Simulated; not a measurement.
Al₃Ru₂: how the plane-wave cutoff moves the results

Computed with DFT PBE, scalar-relativistic, plane waves, PAW.

```yaml
crystal:
  lattice:
    - [-1.58462, 1.58738, 7.08807]
    - [1.51427, -1.42358, 7.03763]
    - [1.60722, 1.44618, -7.05278]
  atoms:
    - { symbol: Al, position: [0.96735, 0.01784, 0.97509] }
    - { symbol: Al, position: [0.86381, 0.75296, 0.00169] }
    - { symbol: Al, position: [0.20313, 0.18253, 0.00036] }
    - { symbol: Ru, position: [0.64698, 0.59005, 0.02920] }
    - { symbol: Ru, position: [0.35925, 0.37510, 0.95754] }
```

```json
{
 "Γ-centred k-mesh": "10×10×12",
 "occupation rule": "Gaussian smearing, 0.1 eV",
 "spin treatment": "unpolarised",
 "valence charge of the PAW sets": "Al 3, Ru 16"
}
```

The atoms stay fixed while the plane-wave cutoff is varied. ΔE is the energy extrapolated to zero smearing, less that of the reference run (600 eV). The cell was strained and its atoms displaced at random, so that forces don't vanish. Pressure is positive in compression and holds a correction for the finite cutoff (Pulay stress).

Times are rough; the reference took 2.2 min on 1 thread of Intel(R) Xeon(R) Processor @ 2.70GHz, with other jobs on the host, peak memory 1.4 GiB.

```
cutoff (eV)  ΔE (meV/atom) P (GPa) largest change of a force component (eV/Å) plane waves at Γ  wall time (s)
        200           3718    13.64                                       0.680               419             29
        250            658    11.80                                       0.191               595             42
        300           89.9    12.01                                       0.027               795             52
        350           9.71    11.69                                       0.007              1009             60
        420           1.45    11.64                                       0.001              1311             75
        600           0.00    11.62                                       0.000              2213            130
```